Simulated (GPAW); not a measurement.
The system is SnSeS.

```
CELL_PARAMETERS angstrom
3.76020 0.00000 0.00000
-1.88010 3.25643 0.00000
0.00000 0.00000 6.36403
ATOMIC_POSITIONS crystal
Sn 0.33333 0.66667 0.00765
Se 0.00000 0.00000 0.75771
S 0.66667 0.33333 0.23464
```

The cell comes from a database or a generator and needn't be the stable form of this composition.

Program: GPAW 26.7.0. Alike in all runs: no spin polarisation; cell as given; smearing fermi-dirac 0.05 eV.

**Question.** Order these runs on this cell by their band gap on the k mesh, lowest first.
A. level r2SCAN; potentials or basis GPAW PAW data sets (gpaw-data 1.2.1), pw; k mesh 7 × 7 × 4; cutoff (eV) 600; maxiter 150; band path GMKGALHA,LM,KH; band points 100; mesh quality not flagged
B. level LDA; potentials or basis the program's PAW data sets (release 1.2.1) made for this functional, pw; k mesh 7 × 7 × 4; cutoff (eV) 450; maxiter 120; convergence default; mesh quality not flagged
C. level HSE03; potentials or basis GPAW PAW data sets (gpaw-data 1.2.1), pw; k mesh 4 × 4 × 2; cutoff (eV) 500; maxiter 60; ranks 4; mesh quality coarse
D. level PBE0; potentials or basis GPAW PAW data sets (gpaw-data 1.2.1), pw; k mesh 4 × 4 × 2; cutoff (eV) 450; maxiter 60; ranks 4; mesh quality coarse

**Answer.** B (0.91 eV), A (1.35 eV), C (1.73 eV), D (2.43 eV).

Caveats: some runs use coarse meshes; spin-orbit coupling is left out, which moves the levels of the heavy elements; exact exchange converges slowly with the k mesh, and this mesh is small (some runs); an odd mesh through Γ misses points on the zone boundary, where band edges often lie (some runs).

Not every run made on this cell is shown here.

Wall-clock times with 3 atoms in the input: LDA single point, 24 s on one thread; r2SCAN band structure, 7.6 min on one thread; PBE0 single point, 13 min on 4 MPI ranks; HSE03 single point, 17 min on 4 MPI ranks. They ran on various AMD EPYC, Arm Neoverse and Intel Xeon processors. The times give a sense of scale, and aren't a controlled comparison. The hosts were shared with other jobs, which can slow a run.
